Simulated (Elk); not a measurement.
An Elk run on ZrB with settings drawn from a wide range, so not all are converged; totals and levels move with the basis, and no second program has checked them. Theory: DFT, LDA (Perdew-Zunger), all-electron APW+lo, Dirac cores, scalar-relativistic bands with second-variational spin-orbit coupling in Elk 11.2.3 with local patches. Elk's input is in atomic units.

Command: `OMP_NUM_THREADS=1 elk`

```
tasks
  0
  110
  115

xctype
  2

rgkmax
  7

gmaxvr
  14

lmaxapw
  8

lmaxo
  8

lmaxi
  2

nrmtscf
  2.5

nempty
  4

epspot
  1e-06

epsengy
  0.0001

maxscl
  100

swidth
  0.002

stype
  3

lradstp
  2

mixtype
  3

hmaxvr
  6

nxlo
  1

tforce
  .true.

autolinengy
  .true.

spinorb
  .true.

sppath
  './'

avec
  0.00000000000 4.33423280873 4.33423280873
  4.33423280873 0.00000000000 4.33423280873
  4.33423280873 4.33423280873 0.00000000000

atoms
  2
  'Zr.in'
  1
  0.000000000000 0.000000000000 0.000000000000   0.000 0.000 0.000
  'B.in'
  1
  0.500000000000 0.500000000000 0.500000000000   0.000 0.000 0.000

ngridk
  10 10 10
```

Muffin-tin radii in the species files: Zr 1.90, B 1.32 bohr.

The cell comes from COD entry 9008776, which wasn't checked; take it as a given geometry. The listed cell was then made from it by scaling, straining or moving an atom.

Question: What does the run give?

Answer: It refused before any iteration.
```
Error(init0): requested spin-polarised run with spin-unpolarised
 exchange-correlation functional
```

The Elk run behind this (2 atoms in its input) lasted 0.02 s of wall time on one thread (processor not recorded).
